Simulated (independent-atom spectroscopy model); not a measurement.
KEuS₂: photon attenuation

Material: KEuS₂, density 4.006 g/cm³ (from a cell in the Crystallography Open Database). Computed as the mass-weighted sum of elemental attenuation coefficients from the Elam tables.

```tsv
hν (keV)	μ/ρ (cm²/g)	half-value layer (mm)	photo (%)	coherent (%)	incoherent (%)
22.8	20.09	0.0861	94.8	4.6	0.5
75	3.975	0.435	93.1	3.8	3.1
80	3.364	0.514	92.3	4.1	3.7
122.1	1.150	1.50	84.1	5.7	10.2
140.5	0.8194	2.11	79.9	6.2	14.0
150	0.7029	2.46	77.6	6.4	16.0
226	0.2969	5.83	58.6	7.2	34.2
356	0.1475	11.7	34.5	6.1	59.4
511	0.1011	17.1	20.1	4.5	75.5
```
